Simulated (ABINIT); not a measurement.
# TiAu (P-6m2) in ABINIT: phonons with PBE

Aim: the phonons of TiAu with PBE.

Program: ABINIT 10.8.3 (patched build). These are calculated values, not measurements. Logs are shortened: lines on timing, memory, paths and dates and some standing lists are left out, and cuts for length are marked. The log counts tension as positive stress, the text compression.

## (1) The undisturbed crystal

Symmetry: P-6m2, No. 187, hexagonal system. Conventional cell: a = 2.986 Å, b = 2.986 Å, c = 4.554 Å, α = 90.00°, β = 90.00°, γ = 120.00°. Around Au (site symmetry -6m2) lie 6 Ti at 2.86 Å and 6 Au at 2.99 Å. Ti (site symmetry -6m2) has 6 Au at 2.86 Å and 6 Ti at 2.99 Å as nearest neighbours.

Measurements of this composition are mostly on another form, of space group No. 51.

## (2) Phonons, PBE (cell relaxed at zero pressure by an earlier run)

Input file run.abi:

```
# Datasets
ndtset 2

# Pseudopotentials
pp_dirpath "./"
pseudos "Au.GGA_PBE-JTH.xml, Ti.GGA_PBE-JTH.xml"

# Structure
acell 3*1.0 Angstrom
rprim
     3.0138118200     0.0000000000     0.0000000000
    -1.5069059100     2.6100376000     0.0000000000
     0.0000000000     0.0000000000     4.4693273500
ntypat 2
znucl 79 22
natom 2
typat 1 2
chkprim 0
chksymtnons 0
tolsym 1.0e-6
xred
            1/3            2/3            1/2
            0.0            0.0            0.0

# Plane-wave basis
ecut 20.0
pawecutdg 40.0
pawxcdev 0
ecutsm 0.5

# k points
ngkpt 12 12 8
nshiftk 1
shiftk 0.0 0.0 0.0

# Exchange and correlation
ixc 11

# Bands and occupations
nband 20
occopt 3
tsmear 0.1 eV

# SCF cycle
nstep 80

# Output
prteig 0
prtebands 0
prtwf 0
prtden 0
prtpot 0

# Dataset 1: ground state
kptopt1 1
tolvrs1 1.0e-11
prtwf1 1
tolwfr1 1.0e-14
nbdbuf1 4
nline1 6

# Dataset 2: response at q = 0 to atomic displacements
rfphon2 1
rfatpol2 1 2
rfdir2 1 1 1
getwfk2 1
kptopt2 2
nqpt2 1
qpt2 0.0 0.0 0.0
tolvrs2 1.0e-8
```

Input file mrgddb.in:

```
merged_DDB
TiAu
2
runo_DS1_DDB
runo_DS2_DDB
```

Input file anaddb.abi:

```
ddb_filepath "merged_DDB"
output_file "anaddb.abo"
outdata_prefix "ana"
asr 2
chneut 0
dipdip 0
dieflag 0
enunit 0
eivec 1
nph1l 1
qph1l 0.0 0.0 0.0 1.0
```

Potentials or basis: JTH PAW PBE v2.0.

The run is started by

```console
> abinit run.abi > log 2>&1
> mrgddb < mrgddb.in > mrgddb.log 2>&1
> anaddb anaddb.abi > anaddb.log 2>&1
```

run.abo:

```text
.Version 10.8.3 of ABINIT
 DATASET    1 : space group P-6 m 2 (#187); Bravais hP (primitive hexag.)
================================================================================
 Values of the parameters that define the memory need for DATASET  1.
     intxc =       0    ionmov =       0      iscf =      17    lmnmax =      18
     lnmax =       6     mgfft =      36  mpssoang =       3    mqgrid =    3001
     natom =       2  nloc_mem =       2    nspden =       1   nspinor =       1
    nsppol =       1      nsym =      12    n1xccc =       1    ntypat =       2
    occopt =       3   xclevel =       2
       mpw =        1024          nfft =       20736          nkpt =          95
 PAW method is used; the additional fine FFT grid is defined by:
   mgfftf=        50    nfftf =     64800
================================================================================
================================================================================

 DATASET    2 : space group P-6 m 2 (#187); Bravais hP (primitive hexag.)
================================================================================
 Values of the parameters that define the memory need for DATASET  2 (RF).
     intxc =       0      iscf =       7    lmnmax =      18     lnmax =       6
     mgfft =      36  mpssoang =       3    mqgrid =    3001     natom =       2
  nloc_mem =       2    nspden =       1   nspinor =       1    nsppol =       1
      nsym =      12    n1xccc =       1    ntypat =       2    occopt =       3
   xclevel =       2
      nfft =       20736          nkpt =         580
================================================================================
================================================================================

--------------------------------------------------------------------------------
------------- Echo of variables that govern the present computation ------------
--------------------------------------------------------------------------------
 -outvars: echo values of preprocessed input variables --------
            acell      1.8897261259E+00  1.8897261259E+00  1.8897261259E+00 Bohr
              amu      1.96966540E+02  4.78800000E+01
          chkprim           0
      chksymtnons           0
             ecut      2.00000000E+01 Hartree
           ecutsm      5.00000000E-01 Hartree
           getwfk1          0
           getwfk2          1
             iscf1         17
             iscf2          7
                       outvar_i_n : Printing only first  50 k-points.
              ixc          11
           jdtset        1    2
                       outvar_i_n : Printing only first  50 k-points.
           kptopt1          1
           kptopt2          2
         kptrlatt       12    0    0      0   12    0      0    0    8
          kptrlen      6.75664373E+01
            natom           2
            nband1         20
            nband2         20
           nbdbuf1          4
           nbdbuf2          2
           ndtset           2
            ngfft          24      24      36
          ngfftdg          36      36      50
[... 297 lines left out ...]

 Fine grid specifications (used for densities):

 getcut: wavevector=  0.0000  0.0000  0.0000  ngfft=  36  36  50
         ecut(hartree)=     40.000   => boxcut(ratio)=   2.07938
--------------------------------------------------------------------------------

 ==>  initialize data related to q vector <==

 The list of irreducible perturbations for this q vector is:
    1)    idir= 1    ipert=   1
    2)    idir= 3    ipert=   1
    3)    idir= 1    ipert=   2
    4)    idir= 3    ipert=   2

================================================================================

 The perturbation idir=   2  ipert=   1 is
 symmetric of a previously calculated perturbation.
 So, its SCF calculation is not needed.

 The perturbation idir=   2  ipert=   2 is
 symmetric of a previously calculated perturbation.
 So, its SCF calculation is not needed.

--------------------------------------------------------------------------------
 Perturbation wavevector (in red.coord.)   0.000000  0.000000  0.000000
 Perturbation : displacement of atom   1   along direction   1
 Found     2 symmetries that leave the perturbation invariant.
 symkpt : the number of k-points, thanks to the symmetries,
 is reduced to   370 .
[... 203 lines left out ...]
 2DEtotal=    0.4485936543E+01 Ha. Also 2DEtotal=    0.122068551955E+03 eV
    (2DErelax=    1.6358043054E+02 Ha. 2DEnonrelax=   -1.5909449400E+02 Ha)
    (  non-var. 2DEtotal :    4.4857714394E+00 Ha)

================================================================================

 ---- first-order wavefunction calculations are completed ----

 ==> Compute Derivative Database <==

  Dynamical matrix, in cartesian coordinates,
   if specified in the inputs, asr has been imposed
     j1       j2             matrix element
  dir pert dir pert     real part    imaginary part

   1    1   1    1         0.0243082802        -0.0000000000
   1    1   1    2        -0.0243082802         0.0000000000

   2    1   2    1         0.0243082811        -0.0000000000
   2    1   2    2        -0.0243082811         0.0000000000
[... 10 lines left out ...]
   3    2   3    1        -0.0607830203         0.0000000000
   3    2   3    2         0.0607830203        -0.0000000000

  Phonon wavevector (reduced coordinates) :  0.00000  0.00000  0.00000
 Phonon energies in Hartree :
   0.000000E+00  0.000000E+00  0.000000E+00  5.883990E-04  5.883990E-04
   9.304327E-04
 Phonon frequencies in cm-1    :
   0.000000E+00  0.000000E+00  0.000000E+00  1.291387E+02  1.291387E+02
   2.042064E+02

== END DATASET(S) ==============================================================
================================================================================

 -outvars: echo values of variables after computation  --------
            acell      1.8897261259E+00  1.8897261259E+00  1.8897261259E+00 Bohr
           etotal1    -9.2819374366E+01
           etotal2     4.4859365433E+00
            fcart1     3.0258271149E-27  1.7469620982E-27 -0.0000000000E+00
                      -3.0258271149E-27 -1.7469620982E-27 -0.0000000000E+00
            fcart2     0.0000000000E+00  0.0000000000E+00  0.0000000000E+00
                       0.0000000000E+00  0.0000000000E+00  0.0000000000E+00
            rprim      3.0138118200E+00  0.0000000000E+00  0.0000000000E+00
                      -1.5069059100E+00  2.6100376000E+00  0.0000000000E+00
                       0.0000000000E+00  0.0000000000E+00  4.4693273500E+00
           strten1     2.5969269079E-06  2.5968954664E-06 -1.3819807143E-05
                       0.0000000000E+00  0.0000000000E+00  0.0000000000E+00
           strten2     0.0000000000E+00  0.0000000000E+00  0.0000000000E+00
                       0.0000000000E+00  0.0000000000E+00  0.0000000000E+00
           xangst      5.1101985888E-17  1.7400250667E+00  2.2346636750E+00
                       0.0000000000E+00  0.0000000000E+00  0.0000000000E+00
             xred      3.3333333333E-01  6.6666666667E-01  5.0000000000E-01
                       0.0000000000E+00  0.0000000000E+00  0.0000000000E+00
 Calculation completed.
```

anaddb.abo:

```text
.Version 10.8.3 of ANADDB
================================================================================

 -outvars_anaddb: echo values of input variables ----------------------

[... 84 lines left out ...]
       degenerate with vibration modes #   2 to    3
  3.0 -1.0 -2.0  1.0  0.0 -1.0  1.0  1.0  0.0 -1.0 -2.0  1.0
 Symmetry characters of vibration mode #   4
        degenerate with vibration mode #   5
  2.0  0.0 -1.0  0.0 -1.0  0.0  2.0  0.0 -1.0  0.0 -1.0  0.0
 Symmetry characters of vibration mode #   6
  1.0 -1.0 -1.0  1.0  1.0 -1.0 -1.0  1.0  1.0 -1.0 -1.0  1.0

================================================================================

 anaddb : the run completed successfully.
```

It took 14 min on 1 thread of Intel Xeon 6975P-C (Granite Rapids), shared host; peak memory 1 GiB.

Results:

```yaml
Free_energy: -2525.7438 eV
Pressure: 0.1 GPa
Band_gap_on_the_k_mesh: none (metal or under the smearing width)
Highest_phonon_frequency_at_Γ: 204 cm⁻¹
```

Stress tensor (GPa, compression positive):
```
-0.08  0.00  0.00
 0.00 -0.08  0.00
 0.00  0.00  0.41
```

Phonon frequencies in cm⁻¹ (negative: imaginary):
```tsv
q point	frequencies
(0.000, 0.000, 0.000)	0 0 0 129 129 204
```

The run has no spin-orbit coupling, so splittings on Au are missing.
